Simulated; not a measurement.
## ⁴³Ca NMR of the central transition in CaZrGeO5

Cell: a Materials Project structure (computed, not necessarily an observed phase), taken as it stands.

Space group P-1 (No. 2); a = 5.6718, b = 5.8192, c = 7.5447 Å, α = 104.13°, β = 102.02°, γ = 107.20°.

| site | Wyckoff | site symmetry | x | y | z |
| --- | --- | --- | --- | --- | --- |
| Ca | 2i | 1 | 0.8424 | 0.1767 | 0.2218 |
| Zr3 | 1h | -1 | 0.5000 | 0.5000 | 0.5000 |
| Zr4 | 1e | -1 | 0.5000 | 0.5000 | 0.0000 |
| Ge | 2i | 1 | 0.8163 | 0.1755 | 0.7495 |
| O7 | 2i | 1 | 0.4019 | 0.5758 | 0.7497 |
| O9 | 2i | 1 | 0.1069 | 0.2463 | 0.9342 |
| O11 | 2i | 1 | 0.7793 | 0.8766 | 0.5957 |
| O13 | 2i | 1 | 0.1850 | 0.6067 | 0.3780 |
| O15 | 2i | 1 | 0.4208 | 0.8346 | 0.1271 |

One atom of each set is listed.

The numbers come from a DFT calculation (r2SCAN, plane waves and PAW, scalar-relativistic, 500 eV cutoff, Γ-centred 5×4×4 k-points, Fermi–Dirac smearing 0.02 eV).

⁴³Ca has I = 7/2 and Q = -40.80 mb (Pyykkö 2018); at 9.4 T its Larmor frequency is ν₀ = 27.0 MHz. Only the quadrupole interaction is simulated: positions count from each site's isotropic chemical shift, and shift anisotropy, dipolar and J coupling are left out.

Simulated pattern of one Ca site (static powder, Gaussian broadening 0.7 kHz):

(offset (kHz), height): (-14.83, 0), (-14.09, 3), (-13.35, 27), (-12.61, 38), (-11.87, 40), (-11.13, 41), (-10.39, 43), (-9.65, 45), (-8.90, 47), (-8.16, 50), (-7.42, 53), (-6.68, 57), (-5.94, 61), (-5.20, 68), (-4.46, 79), (-3.72, 100), (-2.98, 90), (-2.23, 78), (-1.49, 74), (-0.75, 72), (-0.01, 73), (0.73, 68), (1.47, 67), (2.21, 88), (2.95, 99), (3.69, 53), (4.44, 42), (5.18, 38), (5.92, 35), (6.66, 24), (7.40, 3), (8.14, 0)

Problem. Which |C_Q| and η does the pattern imply?

Solution. The pattern spans 20.4 kHz before broadening and its centre of gravity is at -2.86 kHz, which fixes P_Q; the places of the horns and steps fix η. That gives P_Q = 5.50 MHz, |C_Q| = 5.21 MHz and η = 0.58. The sign of C_Q can't be read from the pattern.

At this cell the r2SCAN pressure is -5 GPa, so with r2SCAN the cell would shrink if it were relaxed. The entry's cell may itself be off. The largest force is 0.4 eV/Å, so the atoms aren't at the calculated equilibrium and relaxing them would move these values.

Timing: the run behind this (16 atoms in its input) took 77 s (wall time) on one thread of Intel Xeon Platinum 8488C (Sapphire Rapids). The command was `dft run input.yaml --threads 1 --pin off --max-ram 2560MiB --backend cpu --events-out ev --progress --plain --runs-dir out`. The host was shared, and the program was a development build.
